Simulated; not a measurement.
**How far is PAW off for YZn?**

```
Y Zn
1.0
     0.00000    2.96299    2.96299
     2.96299    0.00000    2.96299
     2.96299    2.96299    0.00000
Y Zn
1 1
Direct
  0.00000 0.00000 0.00000
  0.50000 0.50000 0.50000
```

Atom numbers follow the list: Y1, Zn2.

The cell is the one relaxed in the Materials Project (mp-179), not relaxed further here; entries there can be hypothetical.

Spin polarisation is left out, and whether a magnetic state lies lower isn't shown here.

Methods: DFT, LDA, PAW with the program's default frozen-core files, scalar-relativistic; DFT, LDA, all-electron LAPW, scalar-relativistic.

For PAW: a Γ-centred 11×11×11 k mesh, Fermi–Dirac smearing of 0.05 eV, cutoff 420 eV, no spin polarisation; the PAW files were made with PBE, and the program remakes their frozen cores for this functional. LAPW targets a basis error of 0.5 meV/atom. The runs share mesh, smearing and spin set-up. Plane-wave (PAW) pressures include the program's estimate of the Pulay term.

Stress and pressure are positive in compression.

Levels count from the Fermi level.

```
                      quantity     PAW    LAPW
                pressure (GPa)   -4.53   -4.54
highest filled level at X (eV)  -0.763  -0.762
  lowest empty level at X (eV)   0.081   0.081
highest filled level at U (eV)  -0.700  -0.699
  lowest empty level at U (eV)   1.007   1.007
```

PAW's pressure differs from the LAPW value by about 0.01 GPa or less.

Cost: of two timed runs behind this (inputs of 2 atoms), the shorter took 4.6 s of wall time and the longer 17 s, on one thread (processor not recorded). The program was a development build.
